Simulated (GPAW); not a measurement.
Runs of GPAW 26.7.0 on SiC. It takes space group P6_3mc (No. 186, hexagonal). Conventional cell: a = 3.076 Å, b = 3.076 Å, c = 10.071 Å, α = 90.00°, β = 90.00°, γ = 120.00°. Si (site symmetry 3m) is surrounded by 4 C at 1.88 to 1.89 Å. Si (site symmetry 3m) has 4 C at 1.88 to 1.89 Å as nearest neighbours. C (site symmetry 3m) has 4 Si at 1.88 to 1.89 Å as nearest neighbours. Around C (site symmetry 3m) lie 4 Si at 1.88 to 1.89 Å. The cell is a database's computed one.

```csv
task,level,potentials or basis,cell,optimizer,fmax,max steps,band path,band points,gap on the mesh (eV),pressure (GPa),relaxed volume (Å³/atom),largest force (eV/Å)
relaxation of cell and atoms,mBEEF,"GPAW PAW data sets (gpaw-data 1.2.1), pw",relaxed,LBFGS,0.01 eV/Å,60,-,-,2.70,0.0,10.33,-
band structure,r2SCAN,"GPAW PAW data sets (gpaw-data 1.2.1), pw",as given,-,-,-,"GMKGALHA,LM,KH",60,2.63,(a),-,0.01
relaxation of cell and atoms,PBEsol+D3(BJ),"PAW data sets generated in the run's folder for this functional, pw",relaxed,BFGS,0.01 eV/Å,60,-,-,(b),0.0,10.21,0.01
relaxation of cell and atoms,TPSS,"GPAW PAW data sets (gpaw-data 1.2.1), pw",relaxed,BFGS,0.02 eV/Å,100,-,-,2.20,0.0,10.47,0.01
relaxation of cell and atoms,MS2,"GPAW PAW data sets (gpaw-data 1.2.1), pw",relaxed to 1 GPa,BFGS,0.01 eV/Å,40,-,-,2.55,1.0,-,-
```

Alike in all rows: no spin polarisation; k mesh 6 × 6 × 2; cutoff (eV) 800; smearing fermi-dirac 0.05 eV.

Q: Fill in the values left out.

A: (a) 1.6; (b) 2.11.

Caveats: the real-space grid changes only in steps as the cell moves (some runs); the PAW data sets were made with another functional, which shifts forces and pressure a little (some runs).

A k mesh can miss the band edges.

Wall time of the runs with 8 atoms in the input: PBEsol+D3(BJ) cell relaxation, 1.7 min; r2SCAN band structure, 8.6 min; TPSS cell relaxation, 9.8 min; mBEEF cell relaxation, 14 min; MS2 cell relaxation, 17 min. They ran on one thread of Arm Neoverse V1 or Arm Neoverse V2. Each time covers all that its run computed. The hosts were shared with other jobs, which can slow a run.
